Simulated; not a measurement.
# Self-consistent spin–orbit runs of MnSe along several axes

Theory: DFT PBE, spin-orbit coupling, plane waves, PAW.

```
CELL_PARAMETERS angstrom
0.00000 2.72400 2.72400
2.72400 0.00000 2.72400
2.72400 2.72400 0.00000
ATOMIC_POSITIONS crystal
Mn 0.00000 0.00000 0.00000
Se 0.50000 0.50000 0.50000
```

| Quantity | Value |
| --- | --- |
| plane-wave cutoff | 420 eV |
| Γ-centred k-mesh | 14×14×14 |
| occupation rule | Gaussian smearing, 0.1 eV |
| list of starting moments (μB, in atom order) | 4 0 |
| check for lower electronic states after the SCF | on |

The moments start along each conventional axis in turn. Free energies count from the first axis and are rough on this mesh. The states are those that the runs reached from these starts; a lower one can exist.

```
 axis Cartesian direction  ΔF (meV/cell) site spin moments along the axis, as the non-collinear run integrates them (μB)
    c    0.000 0.000 1.000          0.000                                                               Mn +4.01, Se +0.15
a+b+c    0.577 0.577 0.577          0.003                                                               Mn +4.01, Se +0.15
```

Cost: 2 runs of about 4 core-minutes in all, on Intel Xeon (Skylake/Cascade Lake) (shared hosts).